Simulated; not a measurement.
What does this script print? It uses an electronic-structure code, Python API.

`hftese.py`
```python
# -*- coding: utf-8 -*-
"""Two stages for HfTeSe: converge the density, then read it back for bands."""

import argparse
import warnings

import dft as az

warnings.simplefilter("ignore", az.DeckWarning)

structure = (
    az.Lattice.of((3.88401291, 0.0, 0.0), (-1.94200646, 3.36365385, 0.0), (0.0, 0.0, 6.76957965))
    .atom("Hf", (0.0, 0.0, 0.98176568))
    .atom("Te", (2 / 3, 1 / 3, 0.250715))
    .atom("Se", (1 / 3, 2 / 3, 0.76751931))
)

parser = argparse.ArgumentParser()
parser.add_argument("stage", choices=["scf", "bands"])
stage = parser.parse_args().stage
base = structure.calculation()
base = base.functional("pbesol").occupations("fermi_dirac", width=0.1)
base = base.kpoints(5, 5, 3)
if stage == "scf":
    summary = base.checkpoint(write="hftese.run").run(threads=1, backend="cpu").report
    print(f"F = {summary['free_energy_ev']:.5f} eV after {summary['n_iterations']} iterations, saved")
else:
    points = {"G": (0.0, 0.0, 0.0), "M": (0.5, 0.0, 0.0), "K": (0.33333, 0.33333, 0.0), "A": (0.0, 0.0, 0.5), "L": (0.5, 0.0, 0.5), "H": (0.33333, 0.33333, 0.5)}
    out = base.checkpoint(read="hftese.run", post_process_only=True).band_structure(list(points.values()), intervals=1).run(threads=1, backend="cpu")
    bands = out.band_structure()
    for label, levels in zip(points, bands.channels[0].eigenvalues_ev - bands.fermi_energy_ev):
        print(f"{label:3s}", " ".join(f"{e:7.3f}" for e in levels if abs(e) < 6))
```

```console
$ python hftese.py scf
F = -27926.84258 eV after 6 iterations, saved
```

```console
$ python hftese.py bands
G    -5.205  -2.977  -2.977  -0.687   0.124   0.124   0.855   0.855   1.179   3.236   4.206   4.206
M    -5.351  -3.701  -3.049  -2.903  -2.370  -1.353   0.149   2.434   2.443   3.746   4.739   4.842
K    -4.635  -4.193  -3.753  -2.820  -2.508  -2.376   1.424   2.087   2.478   3.515   4.139   4.569
A    -4.328  -2.956  -2.956  -2.410   0.025   0.025   0.839   0.839   1.484   4.271   4.496   4.496
L    -5.422  -4.128  -2.970  -2.883  -1.608  -1.207   0.003   2.435   2.447   3.713   4.290   4.341
H    -4.450  -4.273  -4.020  -2.884  -2.352  -2.203   1.482   1.841   1.932   4.064   5.011   5.716
```

Total energies depend on the potentials; only differences at equal settings carry meaning. A total without «per atom» is that of the cell as typed. The computed bands are complete only to about 4.2 eV above the Fermi level. The mesh is modest for a metal, so energies can be off by several to tens of meV an atom and pressures by half a GPa or more; differences at equal mesh fare better. Spin-orbit coupling, which matters for elements this heavy, is left out. The structure comes from a database of computed cells and needn't be a stable or known phase. Gaps and levels are Kohn-Sham values on a finite set of k-points, without spin-orbit coupling. Finished in 4.3 s on 1 thread of Intel(R) Xeon(R) 6975P-C (Granite Rapids) (shared host), peak memory 0.42 GiB.

(Lines on the test bed's own set-up are left out of the output.)
